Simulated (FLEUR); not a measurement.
# SbAs: equation of state with AM05

Crystal: SbAs.

```
Sb As
1.0
     2.03271    1.17359    3.71659
    -2.03271    1.17359    3.71659
     0.00000   -2.34718    3.71659
Sb As
1 1
Direct
  0.77090 0.77090 0.77090
  0.22910 0.22910 0.22910
```

The cell is a database's computed one.

```
Program                  : FLEUR MaX-R8.1 (later development tree)
Task                     : equation of state
Functional               : AM05
Potentials or basis      : all-electron
Basis                    : FLAPW
Kmax                     : 4.36 1/bohr
k mesh                   : 8 × 8 × 8
Occupations              : fermi-dirac, width 0.05 eV
Spin                     : no spin polarisation
Gmax                     : 13.5 1/bohr
Muffin-tin radii         : Sb 2.38, As 2.25 bohr
lmax                     : Sb 10, As 9
Local orbitals a species : Sb 6, As 6
```

| Quantity | Value |
| --- | --- |
| Equilibrium volume | 25.92 Å³/atom |
| Bulk modulus at fixed shape and positions | 64 GPa |
| Pressure derivative of the bulk modulus | 4.6 (rough: it moves with the points fitted) |

Energy against volume, from the lowest point:
```
volume (Å³/atom)  energy (meV/atom)
          25.003               5.77
          25.535               0.00
          26.599               2.20
          27.663              19.52
          28.194              32.87
```

Caveat: the cell was scaled at fixed shape and fractional positions, which overstates the stiffness of a crystal with free parameters, most of all of layers and chains. The run has no spin-orbit coupling, so splittings on Sb are missing.
